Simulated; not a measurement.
# Bi2O3 (P-3m1): reference runs

Reference runs on Bi2O3: the cell as given and a disturbed copy.

Everything below comes from runs of the program. Logs are shortened: lines on timing, memory, paths and dates and some standing lists are left out, and cuts for length are marked.

## Step 1: Starting point

It takes space group P-3m1 (No. 164, trigonal). Conventional cell: a = 3.854 Å, b = 3.854 Å, c = 5.927 Å, α = 90.00°, β = 90.00°, γ = 120.00°. Around Bi (site symmetry 3m) lie 4 O at 2.30 to 2.34 Å. O (site symmetry -3m) has 6 Bi at 2.65 Å as nearest neighbours. Around O (site symmetry 3m) lie 4 Bi at 2.30 to 2.34 Å.

Measurements of this composition are mostly on another form, of space group No. 14.

## Step 2: Single point, PBE

File input.yaml:

```yaml
crystal:
  lattice:
    - [3.8535231672, 0.0, 0.0]
    - [-1.9267615836, 3.3372489569, 0.0]
    - [0.0, 0.0, 5.9272598622]
  atoms:
    - { symbol: Bi, position: [0.3333333333, 0.6666666667, 0.24351765] }
    - { symbol: Bi, position: [0.6666666667, 0.3333333333, 0.75648235] }
    - { symbol: O, position: [0.0, 0.0, 0.0] }
    - { symbol: O, position: [0.3333333333, 0.6666666667, 0.63151871] }
    - { symbol: O, position: [0.6666666667, 0.3333333333, 0.36848129] }
hamiltonian:
  xc: pbe
  pseudopotentials: { kind: paw }
kpoints:
  mp_grid: { grid: [8, 8, 5] }
scf:
  occupations: { method: fermi_dirac, width: 0.05 }
output:
  forces: true
  stress: true
  eigenvalues: true
```

Potentials or basis: built-in PAW.

On the command line:

```
$ dft run input.yaml --threads 2 --pin off --max-ram 5120MiB --backend cpu --events-out ev --progress --plain --runs-dir out
```

The log of the run:

```text
Warning: RAYON_NUM_THREADS=2 ignored (pool sized by the plan → 2); use --threads N
Engine: dft, aarch64-unknown-linux-gnu
Pseudopotentials: kind: paw
Pseudopotential: Bi, paw, valence charge 15, recommended cutoff 420 eV (normal), Bi.paw
Pseudopotential: O, paw, valence charge 6, recommended cutoff 420 eV (normal), O.paw
Functional definition: PBE
  parameter kappa = 0.804
  parameter beta = 0.06672455060314922
  exchange = pbe_x(kappa = kappa, mu = beta*pi^2/3)
  correlation = pbe_c(beta = beta)
Crystal: 5 atoms, lattice volume = 76.226 Å³
Basis set: ecut = 420 eV, 1495 PW (Γ), exchange–correlation on 54×54×80 points (8 copies of the dense FFT grid, shifted against one another)
Bands: 29, of which v1, the nominal top of the filled ones, is band 24 counted from 1 (23 counted from 0)
Symmetry: 12 space group operations
Space group: P-3m1 (ITA 164), of the structure as read, at distance tolerance 4.2e-5 Å
k-points: 40 of 320
Non-local potential: Bi, projectors of the file, l = 0: 2, l = 1: 2, l = 2: 2, l = 3: 2
Non-local potential: O, projectors of the file, l = 0: 2, l = 1: 2, l = 2: 1
PAW form: soft (Blöchl's): semilocal exchange-correlation on the pseudo side does not see the compensation charge
PAW one-centre angular grid: Bi, 590 points (default); XC on 64 Gauss nodes
PAW one-centre angular grid: O, 110 points (default); XC on 64 Gauss nodes
Initial density: superposition of atomic densities (neutral atoms: chi_scale 0, normalization atom), corrected by the library's trained network
Initial wavefunctions: pseudopotential atomic-orbital guess
Functional: x = pbe(κ = 0.804, μ = 0.2195149727645171), c = pbe(β = 0.06672455060314922)
SCF iter   1: F=—  HF=-26493.521734 eV  |F-HF|=—  |Δ(HF+E_count)|=         —  Δρ=4.30e-3  dr2=1.15e-2  ethr=1.77e-3  ⟨swp⟩=6.8  Hψ=5372  notcnv=0
preconditioner: auto → Resta (q_TF=auto, 2.526 Å⁻¹)  ε∞=3.8  [insulator: Δε(μ)=1.350 eV  Ē_g=17.745 eV  σ=0.050 eV  W_gap=1.00  n_scr=22 (ndim 8)  ℏωp=29.5 eV  f_vac=0.029  D(μ)=0.00/eV (n_scr^D=0)  ε∞_Penn≈3.8]
SCF iter   2: F=—  HF=-26493.520133 eV  |F-HF|=—  |Δ(HF+E_count)|=   1.60e-3  Δρ=3.12e-3  dr2=4.69e-3  ethr=2.41e-5  ⟨swp⟩=2.1  Hψ=2121  notcnv=0  defer=20
SCF iter   3: F=—  HF=-26493.519629 eV  |F-HF|=—  |Δ(HF+E_count)|=   5.04e-4  Δρ=1.32e-3  dr2=8.15e-4  ethr=9.77e-6  ⟨swp⟩=2.0  Hψ=1570  notcnv=0  defer=20
SCF iter   4: F=—  HF=-26493.519674 eV  |F-HF|=—  |Δ(HF+E_count)|=   4.49e-5  Δρ=4.18e-4  dr2=1.08e-4  ethr=1.70e-6  ⟨swp⟩=1.9  Hψ=1307  notcnv=0  defer=20
SCF iter   5: F=—  HF=-26493.519679 eV  |F-HF|=—  |Δ(HF+E_count)|=   4.70e-6  Δρ=1.18e-4  dr2=9.96e-6  ethr=2.26e-7  ⟨swp⟩=2.0  Hψ=1484  notcnv=0  defer=20
SCF iter   6: F=—  HF=-26493.519709 eV  |F-HF|=—  |Δ(HF+E_count)|=   2.97e-5  Δρ=4.53e-5  dr2=1.63e-6  ethr=2.08e-8  ⟨swp⟩=3.0  Hψ=2141  notcnv=0  defer=20
SCF iter   7: F=—  HF=-26493.519710 eV  |F-HF|=—  |Δ(HF+E_count)|=   6.96e-7  Δρ=1.39e-5  dr2=1.32e-7  ethr=3.41e-9  ⟨swp⟩=2.0  Hψ=1510  notcnv=0  defer=20
SCF iter   8: F=-26493.519710 eV  HF=-26493.519710 eV  |F-HF|=1.94e-8  |Δ(HF+E_count)|=   1.82e-7  Δρ=3.04e-6  dr2=8.11e-9  ethr=2.08e-10  ⟨swp⟩=8.2  Hψ=5483  notcnv=0
SCF 1 converged in 8 iterations: F = -26493.519710 eV  dr2 = 8.11e-9
SCF converged after 8 iterations
Free energy (F): -26493.519710 eV
Harris-Foulkes:  -26493.519710 eV  (|F-HF|=1.94e-8)
Internal energy: -26493.519710 eV  (E = F + TS)
E sigma→0 (E₀):  -26493.519710 eV
Entropy (-TS):   -0.000000 eV (-0.000 meV/atom)
Fermi energy:    12.015725 eV
--- Per-component energies (eV) ---
  E_band       = -102.787087
  E_kinetic    = 1127.220095
  E_local      = -3510.715002  (includes V_loc(G=0)·N_el)
  E_nonlocal   = 1273.058786
  E_hartree    = 1130.440448
  E_xc         = -527.758833
  E_vxc        = -575.315418  (∫ρ·V_xc dr)
  E_paw        = -21798.521426  (= ΣΔE_a)
  E_vpaw       = -677.920373  (= ΣTr[D̂ρ^β])
  E_aug_tail   = 0.006369  (compensation charges beyond the density's cutoff)
  E_ewald      = -4187.250147
  E_smearing   = -0.000000  (= −TS)
  E_closure    = -0.000000  (closes the sum)
  Σ components = -26493.519710   (vs F -26493.519710, Δ=0.00e0)
--- Forces (eV/Å), atoms counted from 1 ---
  atom   1  Bi     0.00000000    -0.00000000    -0.18031490
  atom   2  Bi    -0.00000000     0.00000000     0.18031490
  atom   3  O     -0.00000000    -0.00000000     0.00000000
  atom   4  O      0.00000000    -0.00000000     0.04266776
  atom   5  O      0.00000000     0.00000000    -0.04266776
  max |Σ_I F_I| component: 3.70e-17 eV/Å
--- Stress (GPa, compression-positive) ---
        4.565226       0.000000      -0.000000
        0.000000       4.565226       0.000000
       -0.000000       0.000000       4.840511
  P = ⅓ Tr σ = 4.6570 GPa (46.570 kbar)
--- Band table (eV; the first three rows and the last of 40) ---
  k-point 0: bands = ["-11.3769", "-11.2426", "-11.2342", "-11.2342", "-11.2285", "-11.2285", "-11.2138", "-11.2138", "-11.1464", "-11.1464", "-7.9105", "-5.8385", "-5.3406", "1.5032", "3.3413", "6.7843", "7.3655", "7.3655", "8.7098", "8.7098", "9.2086", "9.2086", "9.3108", "10.9695", "13.6410", "15.6002", "15.6002", "16.0014", "16.0014"]
  k-point 1: bands = ["-11.3721", "-11.2440", "-11.2417", "-11.2417", "-11.2315", "-11.2315", "-11.2004", "-11.2004", "-11.1495", "-11.1495", "-7.8645", "-6.0257", "-5.2342", "1.5794", "3.3221", "6.8605", "7.3827", "7.3827", "8.6936", "8.6936", "9.2253", "9.2253", "9.4295", "10.9403", "13.2971", "14.9875", "14.9875", "16.5337", "16.6925"]
  k-point 2: bands = ["-11.3638", "-11.2467", "-11.2449", "-11.2449", "-11.2396", "-11.2396", "-11.1792", "-11.1792", "-11.1594", "-11.1594", "-7.7781", "-6.2703", "-5.1313", "1.7076", "3.2795", "7.0185", "7.4109", "7.4109", "8.6656", "8.6656", "9.2532", "9.2532", "9.7076", "10.7093", "12.8451", "14.5308", "14.5308", "16.0890", "17.2855"]
  k-point 39: bands = ["-11.3906", "-11.3696", "-11.2384", "-11.2340", "-11.2214", "-11.1971", "-11.1866", "-11.1816", "-11.1574", "-11.1526", "-6.3965", "-6.1109", "-5.0198", "0.6979", "1.1729", "5.3176", "7.0899", "7.4004", "7.8725", "8.2369", "8.6467", "9.6163", "10.3929", "10.8239", "14.3895", "15.3963", "15.6017", "16.5179", "17.0443"]
```

Wall time 2.2 s (2 threads of Arm Neoverse V2, shared host); peak memory 0.36 GiB.

What came out:

```
Free energy            : -26493.5197 eV
Pressure               : 4.7 GPa
Largest force          : 0.180 eV/Å
Band gap on the k mesh : 1.31 eV, indirect (least direct gap 1.74 eV)
```

Forces in eV/Å, atoms in the order of the input:
```
Bi   0.000  0.000 -0.180
Bi   0.000  0.000  0.180
O    0.000  0.000  0.000
O    0.000  0.000  0.043
O    0.000  0.000 -0.043
```

Stress tensor (GPa, compression positive):
```
4.57 0.00 0.00
0.00 4.57 0.00
0.00 0.00 4.84
```

Caveat: odd divisions of the mesh miss points on the zone boundary, where band edges often lie, so the gap on the mesh can be too wide; the pressure holds a Pulay correction of +0.5 GPa for the finite cutoff; spin-orbit coupling is left out, which as a rule narrows the gap of such compounds by several tenths of an eV.

## Step 3: Single point, PBE (atoms moved at random, drawn with an rms of 0.05 Å)

File input.yaml:

```yaml
crystal:
  lattice:
    - [3.8535231672, 0.0, 0.0]
    - [-1.9267615836, 3.3372489569, 0.0]
    - [0.0, 0.0, 5.9272598622]
  atoms:
    - { symbol: Bi, position: [0.333987, 0.6654, 0.248558] }
    - { symbol: Bi, position: [0.669039, 0.329502, 0.760434] }
    - { symbol: O, position: [0.003337, 0.010019, -0.008325] }
    - { symbol: O, position: [0.327517, 0.658472, 0.63777] }
    - { symbol: O, position: [0.655842, 0.321654, 0.367805] }
hamiltonian:
  xc: pbe
  pseudopotentials: { kind: paw }
kpoints:
  mp_grid: { grid: [8, 8, 5] }
scf:
  occupations: { method: fermi_dirac, width: 0.05 }
output:
  forces: true
  stress: true
  eigenvalues: true
```

Potentials or basis: built-in PAW.

On the command line:

```
$ dft run input.yaml --threads 2 --pin off --max-ram 5120MiB --backend cpu --events-out ev --progress --plain --runs-dir out
```

Run time: 13 s. Hardware: 2 threads of Arm Neoverse V2, shared host; peak memory 0.5 GiB.

The run converged. Its results:

* Free energy: -26493.4956 eV
* Pressure: 4.9 GPa
* Largest force: 0.391 eV/Å
* Band gap on the k mesh: 1.29 eV, indirect (least direct gap 1.73 eV)

Forces in eV/Å, atoms in the order of the input:
```
Bi  -0.044 -0.162 -0.209
Bi  -0.063 -0.088  0.288
O   -0.060 -0.196  0.267
O    0.048  0.172 -0.348
O    0.119  0.275  0.002
```

Stress tensor (GPa, compression positive):
```
 4.85 -0.10 -0.05
-0.10  5.29  0.09
-0.05  0.09  4.66
```

Levels at points of the mesh, in eV from the valence-band top:
| k point | band 21 | band 22 | band 23 | band 24 | band 25 | band 26 | band 27 | band 28 |
| --- | --- | --- | --- | --- | --- | --- | --- | --- |
| (0.00, 0.00, 0.00) | -2.19 | -2.15 | -2.04 | -0.48 | 2.26 | 4.08 | 4.26 | 4.65 |
| (0.00, -0.50, 0.00) | -2.63 | -2.02 | -1.73 | -0.01 | 2.84 | 4.19 | 5.19 | 5.23 |
| (-0.50, 0.00, 0.00) | -2.65 | -2.00 | -1.74 | -0.01 | 2.80 | 4.22 | 5.16 | 5.32 |
| (-0.50, -0.50, 0.00) | -2.62 | -1.99 | -1.73 | 0.00 | 2.80 | 4.18 | 5.17 | 5.30 |

Caveat: odd divisions of the mesh miss points on the zone boundary, where band edges often lie, so the gap on the mesh can be too wide; the pressure holds a Pulay correction of +0.5 GPa for the finite cutoff; spin-orbit coupling is left out, which as a rule narrows the gap of such compounds by several tenths of an eV. A k mesh can miss the band edges.
